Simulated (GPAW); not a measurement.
The system is TiTeSe.

```xyz
3
Lattice="3.6851 0.0000 0.0000 -1.8426 3.1914 0.0000 0.0000 0.0000 6.6348" Properties=species:S:1:pos:R:3 pbc="T T T"
Te    1.8426    1.0638    1.6698
Se    0.0000    2.1276    5.1062
Ti    0.0000    0.0000    6.4935
```

The cell comes from a database or a generator and needn't be the stable form of this composition.

* Program: GPAW 26.7.0
* Task: relaxation of cell and atoms
* Functional: PBEsol
* Dispersion: D3(BJ)+ATM
* Potentials or basis: PAW data sets generated in the run's folder for this functional
* Cutoff: 600 eV
* Basis: pw
* k mesh: 7 × 7 × 4
* Occupations: fermi-dirac, width 0.05 eV
* Spin: no spin polarisation

At the start: pressure -5.0 GPa; volume 26.01 Å³/atom.

Task: Where does the relaxation end?

Result: Over 13 steps the energy falls by 79.6 meV/atom and the volume is 21.45 Å³/atom (-17.5 %); space group P3m1 (No. 156, to 0.05 Å).

The path:
```tsv
step	energy change (eV)	largest force (eV/Å)	pressure (GPa)	volume (Å³)
1	0.0000	0.0642	-5.03	78.03
2	-0.0262	0.0989	-4.33	77.12
3	-0.0981	0.7733	0.37	71.79
4	-0.1102	0.7279	0.32	71.41
5	-0.1973	0.1088	0.02	65.55
6	-0.2009	0.0836	-0.30	66.25
7	-0.2052	0.0643	-0.46	66.42
8	-0.2273	0.2482	-0.83	66.20
9	-0.2347	0.3458	-0.52	65.25
10	-0.2368	0.2757	-0.16	64.65
11	-0.2382	0.1015	0.12	64.22
12	-0.2386	0.0349	0.08	64.26
13	-0.2389	0.0028	0.01	64.36
```

Final structure:
```yaml
crystal:
  lattice:
    - [3.51414, 0.00000, 0.00000]
    - [-1.75707, 3.04333, 0.00000]
    - [0.00000, 0.00000, 6.01777]
  atoms:
    - { symbol: Te, position: [0.66667, 0.33333, 0.28398] }
    - { symbol: Se, position: [0.33333, 0.66667, 0.73618] }
    - { symbol: Ti, position: [0.00000, 0.00000, 0.97984] }
```

Caveat: the real-space grid changes only in steps as the cell moves; the volume moved by over 15 % at a fixed basis, so the end points are rough.

Time and hardware: the GPAW run behind this (3 atoms in its input) needed 7 min (wall time) on one thread of Arm Neoverse V1. The host was shared with other jobs, which can slow a run.
